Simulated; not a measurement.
## Symmetry broken, then relaxed in HBr

Method: DFT PBE+D3(BJ), scalar-relativistic, plane waves, PAW. Settings: plane waves to 420 eV, k-mesh 4×4×4 (Γ-centred), Gaussian smearing 0.05 eV. No spin polarisation. Energies are free energies at this smearing, counted from the undisturbed cell; pressure is positive in compression.

The undisturbed cell (relaxed at this level; it needn't be the usual structure):

```
CELL_PARAMETERS angstrom
0.00000 -5.27132 5.34120
0.00000 -5.27132 -5.34120
6.39152 5.27132 0.00000
ATOMIC_POSITIONS crystal
H 0.88076 0.06822 0.50000
H 0.88076 0.06822 0.00000
H 0.38076 0.56822 0.50000
H 0.38076 0.56822 0.00000
H 0.18178 0.86924 0.50000
H 0.18178 0.86924 0.00000
H 0.68178 0.36924 0.50000
H 0.68178 0.36924 0.00000
Br 0.38040 0.37194 0.50000
Br 0.38040 0.37194 0.00000
Br 0.88040 0.87194 0.50000
Br 0.88040 0.87194 0.00000
Br 0.37806 0.86960 0.50000
Br 0.37806 0.86960 0.00000
Br 0.87806 0.36960 0.50000
Br 0.87806 0.36960 0.00000
```

The atoms are displaced (Å, in the unstrained cell):

```
atom ux uy uz
  H1  -0.013  -0.016  -0.033
  H2   0.096  -0.074   0.076
  H3  -0.031   0.069  -0.019
  H4  -0.001  -0.030  -0.050
  H5   0.071   0.026   0.022
  H6   0.002   0.063  -0.034
  H7   0.027   0.012   0.051
  H8   0.024   0.002   0.020
 Br9   0.072   0.084   0.012
Br10  -0.051  -0.016   0.012
Br11  -0.057  -0.026   0.003
Br12  -0.044  -0.006   0.011
Br13   0.026  -0.023  -0.019
Br14  -0.128  -0.081  -0.013
Br15   0.071   0.017   0.043
Br16  -0.065  -0.003  -0.082
```

The cell is strained by (0.0409, -0.0886, 0.0522, 0.1148, 0.0929, -0.0296) (xx, yy, zz, yz, xz, xy; engineering shear). Cell and atoms are then relaxed.

Task: Does the relaxation return to the undisturbed structure?

Result: Yes (up to a choice of domain or origin): same space group and volume, and an energy 0.1 meV/atom from it. The disturbance itself cost 93.1 meV/atom. The final space group reads Cmc2_1 (tolerance 0.05 Å) and the volume changes by -0.42 %.

Final structure:

```
CELL_PARAMETERS angstrom
0.01946 -5.19342 5.35641
-0.00342 -5.20076 -5.37374
6.41869 5.18769 0.02237
ATOMIC_POSITIONS crystal
H 0.88109 0.06839 0.49998
H 0.88120 0.06837 0.99998
H 0.38122 0.56848 0.50019
H 0.38106 0.56829 0.99997
H 0.18177 0.86878 0.50014
H 0.18169 0.86874 0.00002
H 0.68170 0.36875 0.50017
H 0.68170 0.36865 0.00008
Br 0.37911 0.37146 0.50020
Br 0.37909 0.37133 0.00009
Br 0.87915 0.87143 0.50013
Br 0.87910 0.87139 0.00005
Br 0.37915 0.87060 0.49994
Br 0.37902 0.87038 0.99965
Br 0.87900 0.37050 0.49979
Br 0.87895 0.37044 0.99965
```

The relaxation, step by step (energy from the first step; small jumps at an unchanged geometry come where the plane waves are selected anew for the new cell):

```tsv
step	ΔE (meV/atom)	largest force component (eV/Å)	pressure (GPa)
1	0.0	4.465	1.68
2	-79.4	0.906	0.53
3	-90.8	0.095	-0.11
4	-92.0	0.009	-0.05
5	-92.4	0.005	0.01
6	-92.5	0.007	0.01
7	-93.0	0.005	0.03
```

Cost: 3 runs of about 6.8 core-minutes in all, on Arm Neoverse V2 (shared hosts).